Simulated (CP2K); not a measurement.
A run of CP2K 2026.2:

File c_workfunction.inp:

```
&GLOBAL
  PROJECT c_workfunction
  RUN_TYPE ENERGY_FORCE
  PRINT_LEVEL LOW
&END GLOBAL
&FORCE_EVAL
  METHOD QS
  &DFT
    BASIS_SET_FILE_NAME BASIS_MOLOPT_UZH
    POTENTIAL_FILE_NAME POTENTIAL_UZH
    &MGRID
      CUTOFF 450
      REL_CUTOFF 60
      NGRIDS 5
    &END MGRID
    &QS
      METHOD GPW
      EPS_DEFAULT 1.0E-10
    &END QS
    &KPOINTS
      SCHEME MONKHORST-PACK 12 12 1
      GAMMA_CENTERED T
      SYMMETRY T
      SYMMETRY_BACKEND SPGLIB
    &END KPOINTS
    &SCF
      SCF_GUESS ATOMIC
      EPS_SCF 1.0E-6
      MAX_SCF 100
      ADDED_MOS 22
      CHOLESKY OFF
      EPS_EIGVAL 1.0E-7
      &DIAGONALIZATION ON
        ALGORITHM STANDARD
      &END DIAGONALIZATION
      &MIXING ON
        METHOD BROYDEN_MIXING
        ALPHA 0.2
        BETA 1.5
        NBUFFER 8
      &END MIXING
      &SMEAR ON
        METHOD FERMI_DIRAC
        ELECTRONIC_TEMPERATURE [K] 580.226
      &END SMEAR
    &END SCF
    &XC
      &XC_FUNCTIONAL
        &GGA_X_PBE
        &END GGA_X_PBE
        &GGA_C_PBE
        &END GGA_C_PBE
      &END XC_FUNCTIONAL
    &END XC
    &PRINT
      &KPOINTS ON
      &END KPOINTS
      &MULLIKEN ON
      &END MULLIKEN
      &MO ON
        ENERGIES T
        OCCUPATION_NUMBERS T
        &EACH
          QS_SCF 0
        &END EACH
        ADD_LAST NUMERIC
      &END MO
      &LOWDIN ON
      &END LOWDIN
      &HIRSHFELD ON
        SHAPE_FUNCTION DENSITY
      &END HIRSHFELD
      &E_DENSITY_CUBE ON
        STRIDE 1
      &END E_DENSITY_CUBE
      &V_HARTREE_CUBE ON
        STRIDE 1
      &END V_HARTREE_CUBE
      &ELF_CUBE ON
        STRIDE 1
      &END ELF_CUBE
    &END PRINT
  &END DFT
  &SUBSYS
    &CELL
      ABC 2.4562275060 2.4562275060 42.5356630924
      ALPHA_BETA_GAMMA 90.0000000000 90.0000000000 119.9999999997
      PERIODIC XYZ
    &END CELL
    &COORD
      SCALED
      C   0.0000000000 0.0000000000 0.1763264148
      C   0.3333333300 0.6666666600 0.1763226303
      C   0.0000000000 0.0000000000 0.2562918069
      C   0.6666666700 0.3333333400 0.2562955913
      C   0.0000000000 0.0000000000 0.7437081931
      C   0.3333333300 0.6666666600 0.7437044087
      C   0.0000000000 0.0000000000 0.8236735852
      C   0.6666666700 0.3333333400 0.8236773697
    &END COORD
    &KIND C
      BASIS_SET TZVP-MOLOPT-PBE-GTH-q4
      POTENTIAL GTH-PBE-q4
    &END KIND
    &PRINT
      &ATOMIC_COORDINATES ON
      &END ATOMIC_COORDINATES
      &CELL ON
      &END CELL
      &SYMMETRY ON
      &END SYMMETRY
    &END PRINT
  &END SUBSYS
  &PRINT
    &FORCES ON
    &END FORCES
  &END PRINT
&END FORCE_EVAL
```

Potentials or basis: POTENTIAL_UZH C GTH-PBE-q4; TZVP-MOLOPT-PBE-GTH basis.

Launch:

```console
$ OMP_NUM_THREADS=1 mpirun -n 2 cp2k.psmp -i c_workfunction.inp -o c_workfunction.out
```

Hardware: 2 MPI ranks on Arm Neoverse V1, on a shared host.

Estimate the wall time of this run.

It took 55 s on 2 MPI ranks on Arm Neoverse V1, on a shared host. Counts: scf iterations 30, k points 19, basis 136, bands 38, force evaluations 1.
